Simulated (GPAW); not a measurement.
A run of GPAW 26.7.0:

The input run.py:

```python
from ase.dft.bandgap import bandgap
from ase.io import read, write
from ase.units import GPa
from gpaw import GPAW, PW

atoms = read('SnAs.xyz')

calc = GPAW(mode=PW(600),
            xc='PBE',
            kpts={'size': (8, 8, 8), 'gamma': True},
            occupations={'name': 'fermi-dirac', 'width': 0.05},
            nbands=18,
            convergence={'density': 1e-05, 'energy': 1e-05},
            maxiter=150,
            txt='gpaw.txt')
atoms.calc = calc
energy = atoms.get_potential_energy()
forces = atoms.get_forces()
stress = atoms.get_stress()
calc.write('gs.gpw')
write('result.traj', atoms)
print(f'Energy: {energy:.6f} eV')
print('Forces (eV/A):')
print(forces.round(4))
print('Stress (GPa):', (stress / GPa).round(3))
print('Fermi level:', round(calc.get_fermi_level(), 4), 'eV')
print(f'Gap: {bandgap(calc)[0]:.4f} eV, direct: {bandgap(calc, direct=True)[0]:.4f} eV')

path = atoms.cell.bandpath('GXWKGLUWLK,UX', npoints=100, eps=1e-4)
bs_calc = calc.fixed_density(kpts=path, symmetry='off', nbands=29,
                             convergence={'bands': 'CBM+6.0', 'eigenstates': 1e-6}, txt='bands.txt')
bs = bs_calc.band_structure()
bs.write('bs.json')
print(f'Gap on the path: {bandgap(bs_calc)[0]:.4f} eV')
```

SnAs.xyz

```xyz
2
Lattice="0.0000000000 2.8405000000 2.8405000000 2.8405000000 0.0000000000 2.8405000000 2.8405000000 2.8405000000 0.0000000000" Properties=species:S:1:pos:R:3 pbc="T T T"
Sn     0.0000000000      0.0000000000      0.0000000000
As     2.8405000000      2.8405000000      2.8405000000
```

Potentials or basis: GPAW PAW data sets (gpaw-data 1.2.1), pw.

Launch:

```sh
$ OMP_NUM_THREADS=1 python run.py
```

Hardware: 1 thread of Arm Neoverse V1, with other jobs on the host.

Q: Estimate the wall time of this run.

A: It took 61 s on 1 thread of Arm Neoverse V1 (shared host), peak memory 0.28 GiB. Counts: scf iterations 14, plane waves 1543, bands 18, k points 29.
